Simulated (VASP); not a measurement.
SbAs:

```
CELL_PARAMETERS angstrom
2.03271 1.17359 3.71659
-2.03271 1.17359 3.71659
0.00000 -2.34718 3.71659
ATOMIC_POSITIONS crystal
Sb 0.22910 0.22910 0.22910
As 0.77090 0.77090 0.77090
```

The cell is a database's computed one.

```yaml
Program: VASP 6.6.1
Task: relaxation of cell and atoms
Functional: r2SCAN
Dispersion: rVV10
Potentials_or_basis: VASP PAW PBE potentials, release 64 (Sb, As)
Cutoff: 600 eV
k_mesh: 11 × 11 × 11
Occupations: methfessel-paxton, width 0.1 eV
Spin: no spin polarisation
```

At the start: pressure -0.7 GPa; volume 26.60 Å³/atom.

Task: Where does the relaxation end?

Result: Over 9 steps the energy falls by 2.5 meV/atom and the volume is 25.88 Å³/atom (-2.7 %); space group R3m (No. 160, to 0.05 Å).

Step by step:
```tsv
step	energy change (eV)	largest force (eV/Å)	pressure (GPa)	volume (Å³)
1	0.0000	0.0244	-0.74	53.20
2	-0.0016	0.1266	0.37	52.26
3	-0.0017	0.1012	0.10	52.49
4	-0.0030	0.0679	0.08	52.29
5	-0.0047	0.0249	0.11	51.70
6	-0.0049	0.0178	-0.14	51.86
7	-0.0049	0.0185	-0.11	51.84
8	-0.0049	0.0244	0.12	51.69
9	-0.0050	0.0029	0.01	51.76
```

Final structure:
```yaml
crystal:
  lattice:
    - [2.03210, 1.17324, 3.61864]
    - [-2.03210, 1.17324, 3.61864]
    - [0.00000, -2.34647, 3.61864]
  atoms:
    - { symbol: Sb, position: [0.23089, 0.23089, 0.23089] }
    - { symbol: As, position: [0.76911, 0.76911, 0.76911] }
```

Caveat: the PAW data sets were made with another functional, which shifts forces and pressure a little; pairwise dispersion overbinds metals, which lowers pressure and volume.

Cost: the VASP run behind this (2 atoms in its input) took 21 min (wall time) on one MPI rank of Intel Xeon 6975P-C (Granite Rapids). The command was `mpirun -np 1 vasp_std > vasp.out`. The host was shared, so the time is rough.
